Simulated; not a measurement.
Yb on a Mg site in MgO: two starts of the same cell

Level of theory: PBE+U (Yb 6 eV), one run with spin polarisation and one without, scalar-relativistic; plane waves to 420 eV (PAW set soft_2), k-mesh 2×2×2 shifted by half a step.

The host crystal:

```cif
data_structure
_symmetry_space_group_name_H-M 'P 1'
_symmetry_Int_Tables_number 1
_cell_length_a 3.0077
_cell_length_b 3.0077
_cell_length_c 3.0077
_cell_angle_alpha 60.000
_cell_angle_beta 60.000
_cell_angle_gamma 60.000
_cell_volume 19.24
loop_
_atom_site_label
_atom_site_type_symbol
_atom_site_fract_x
_atom_site_fract_y
_atom_site_fract_z
_atom_site_occupancy
Mg1 Mg 0.00000 0.00000 0.00000 1
O1 O 0.50000 0.50000 0.50000 1
```

The dopant sits at (0.000, 0.000, 0.000) in fractions of that cell, in a supercell of 32 atoms (matrix rows [[-1,-1,-1],[3,-1,-1],[-1,-1,3]]). The two runs start Yb with different moments and its neighbours at different distances; then the atoms relax.

```
                            start  starting moment on Yb (μB)  final moment along the start's (μB)  moment of the cell (μB)  4f electrons (Löwdin, with covalent weight)  nearest neighbours (Å)  gap on the mesh (eV)  carrier in a band of the host
 first (2.13 Å to the neighbours)                           0                                 0.00                     0.00                                            –             6 O at 2.25                  2.75                             no
second (2.15 Å to the neighbours)                           1                                 0.00                     0.00                                         13.9             6 O at 2.25                  2.75                             no
```

Question: Which start ends lower?

Answer: Neither: both end within 0.01 eV, with a moment that matches Yb2+ (4f14).

Caveats: a moment set at the start was lost; open f or d shells may hold a state above the lowest; the supercell is small; the atoms kept the symmetry of the start, so a distorted state could lie lower.

Run times: 7 of the runs behind this took 1.4 to 53 s of wall time each (median 9.4 s), on 8 threads of Intel Xeon at 2.5 GHz (Skylake/Cascade Lake). Among them: PBE single point (32 atoms), 4.4 s; PBE cell relaxation (2 atoms), 4.7 s; PBE phonon run, 9.4 s; PBE+U relaxation (3 runs, 32 atoms), 23 to 53 s each. Launch command: `dft run input.yaml --threads 8 --pin off --max-ram 16384MiB --backend cpu --events-out ev --progress --plain --runs-dir out`. This isn't a like-for-like benchmark. The machines were shared, and the program was a development build.
